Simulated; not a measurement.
# Li2CuO2: the cost of one run

Computed with an electronic-structure code (DFT LDA+U (U_eff = 8 eV on Cu d), plane waves, PAW, unless a step's input says otherwise).

### 1 Starting point

The structure is orthorhombic, space group Immm (No. 71). The conventional cell has a = 2.860 Å, b = 3.654 Å, c = 9.377 Å, α = 90.00°, β = 90.00°, γ = 90.00°. Around Li (site symmetry mm2) lie 4 O at 1.94 to 1.97 Å. Around Cu (site symmetry mmm) lie 4 O at 1.96 Å. O (site symmetry mm2) is surrounded by 4 Li at 1.94 to 1.97 Å and 2 Cu at 1.96 Å.

Structure file:

```
CELL_PARAMETERS angstrom
-1.43011 1.82724 4.68870
1.43011 -1.82724 4.68870
1.43011 1.82724 -4.68870
ATOMIC_POSITIONS crystal
Li 0.78690 0.28690 0.50000
Li 0.21310 0.71310 0.50000
Cu 0.50000 0.00000 0.50000
O 0.35770 0.35770 0.00000
O 0.64230 0.64230 0.00000
```

An earlier series on this cell reached its lowest free state from «ferromagnetic start, free, symmetry kept, no search», perhaps among other starts.

### 2 Spin-orbit coupling, direction held

Contents of input.yaml:

```yaml
crystal:
  lattice:
    - [-1.43011015, 1.82724019, 4.6887005]
    - [1.43011015, -1.82724019, 4.6887005]
    - [1.43011015, 1.82724019, -4.6887005]
  atoms:
    - { symbol: Li, position: [0.7869, 0.2869, 0.5] }
    - { symbol: Li, position: [0.2131, 0.7131, 0.5] }
    - { symbol: Cu, position: [0.5, 0.0, 0.5], spin: 1.0, spin_axis: [0.57735, 0.57735, 0.57735] }
    - { symbol: O, position: [0.3577, 0.3577, 0.0] }
    - { symbol: O, position: [0.6423, 0.6423, 0.0] }
basis:
  ecutwfc: 420
  ecutrho_ratio: 4
kpoints:
  mp_grid: { grid: [8, 8, 8] }
hamiltonian:
  xc: lda
  hubbard:
    sites:
      - { site: 2, l: d, u_eff: 8.0, starting_ns: [{ occupation_matrix: s2 }] }
    occupation_matrices:
      s2:
        spinor_matrix:
          - [[0.97, 0.0], [0.0, 0.0], [0.0, 0.0], [0.0, 0.0], [0.0, 0.0], [0.0, 0.0], [0.0, 0.0], [0.0, 0.0], [0.0, 0.0], [0.0, 0.0]]
          - [[0.0, 0.0], [0.76924, 0.0], [0.0, 0.0], [0.0, 0.0], [0.0, 0.0], [0.0, 0.0], [0.27424, -0.27424], [0.0, 0.0], [0.0, 0.0], [0.0, 0.0]]
          - [[0.0, 0.0], [0.0, 0.0], [0.97, 0.0], [0.0, 0.0], [0.0, 0.0], [0.0, 0.0], [0.0, 0.0], [0.0, 0.0], [0.0, 0.0], [0.0, 0.0]]
          - [[0.0, 0.0], [0.0, 0.0], [0.0, 0.0], [0.97, 0.0], [0.0, 0.0], [0.0, 0.0], [0.0, 0.0], [0.0, 0.0], [0.0, 0.0], [0.0, 0.0]]
          - [[0.0, 0.0], [0.0, 0.0], [0.0, 0.0], [0.0, 0.0], [0.97, 0.0], [0.0, 0.0], [0.0, 0.0], [0.0, 0.0], [0.0, 0.0], [0.0, 0.0]]
          - [[0.0, 0.0], [0.0, 0.0], [0.0, 0.0], [0.0, 0.0], [0.0, 0.0], [0.97, 0.0], [0.0, 0.0], [0.0, 0.0], [0.0, 0.0], [0.0, 0.0]]
          - [[0.0, 0.0], [0.27424, 0.27424], [0.0, 0.0], [0.0, 0.0], [0.0, 0.0], [0.0, 0.0], [0.22076, 0.0], [0.0, 0.0], [0.0, 0.0], [0.0, 0.0]]
          - [[0.0, 0.0], [0.0, 0.0], [0.0, 0.0], [0.0, 0.0], [0.0, 0.0], [0.0, 0.0], [0.0, 0.0], [0.97, 0.0], [0.0, 0.0], [0.0, 0.0]]
          - [[0.0, 0.0], [0.0, 0.0], [0.0, 0.0], [0.0, 0.0], [0.0, 0.0], [0.0, 0.0], [0.0, 0.0], [0.0, 0.0], [0.97, 0.0], [0.0, 0.0]]
          - [[0.0, 0.0], [0.0, 0.0], [0.0, 0.0], [0.0, 0.0], [0.0, 0.0], [0.0, 0.0], [0.0, 0.0], [0.0, 0.0], [0.0, 0.0], [0.97, 0.0]]
    ns_hold: { iters: 8 }
scf:
  occupations: { method: gaussian, width: 0.05 }
  lower_state_search: "off"
  max_iter: 150
output:
  forces: true
  stress: true
  eigenvalues: true
  populations: true
  hubbard: { sites: [{ site: 2, l: d }] }
magnetization:
  noncollinear: true
  spin_orbit: true
  spin_locking: { lock_directions: true }
```

The typed matrices put 0.97 on the chosen orbitals and 0.02 on the others, and are held for 8 cycles. The lock stays on to the end, so the result is a constrained state. This run includes spin–orbit coupling.

Run with:

```bash
$ dft run input.yaml --threads 4 --pin off --max-ram 6144MiB --backend cpu --events-out ev --progress --plain --runs-dir out
```

What time and memory should one allow on 4 threads of Arm Neoverse V2, shared host?

About 2.3 min, with a peak of 1.8 GiB.
